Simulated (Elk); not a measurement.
MnAu: equation of state with PBEsol

The system is MnAu.

```xyz
2
Lattice="3.2078 0.0000 0.0000 0.0000 3.2078 0.0000 0.0000 0.0000 3.2078" Properties=species:S:1:pos:R:3 pbc="T T T"
Au    0.0000    0.0000    0.0000
Mn    1.6039    1.6039    1.6039
```

The cell comes from a database or a generator and needn't be the stable form of this composition.

```json
{
  "Program": "Elk 11.2.3 (patched build)",
  "Task": "equation of state",
  "Functional": "PBEsol",
  "Potentials or basis": "APW+lo converged",
  "rgkmax": "10",
  "k mesh": "8 × 8 × 8",
  "Occupations": "fermi-dirac, width 0.05 eV",
  "Spin": "collinear spin, ferromagnetic start",
  "Seed fields in the spheres": "[0.0, 4.0] a.u."
}
```

- Equilibrium volume: 15.61 Å³/atom
- Bulk modulus: 127 GPa
- Pressure derivative of the bulk modulus: 5.1 (rough: it moves with the points fitted)

Energy against volume, from the lowest point:
```
volume (Å³/atom)  energy (meV/atom)
          15.513               0.00
          15.843               1.08
          16.173               7.29
          16.503              18.03
          16.834              32.47
          17.164              50.46
          17.494              71.49
```

All runs of the series together: 23 min on 2 threads of Arm Neoverse V2, on a shared host.

Caveat: no other magnetic states were tried. Spin-orbit coupling is left out, which matters for the levels of Au.
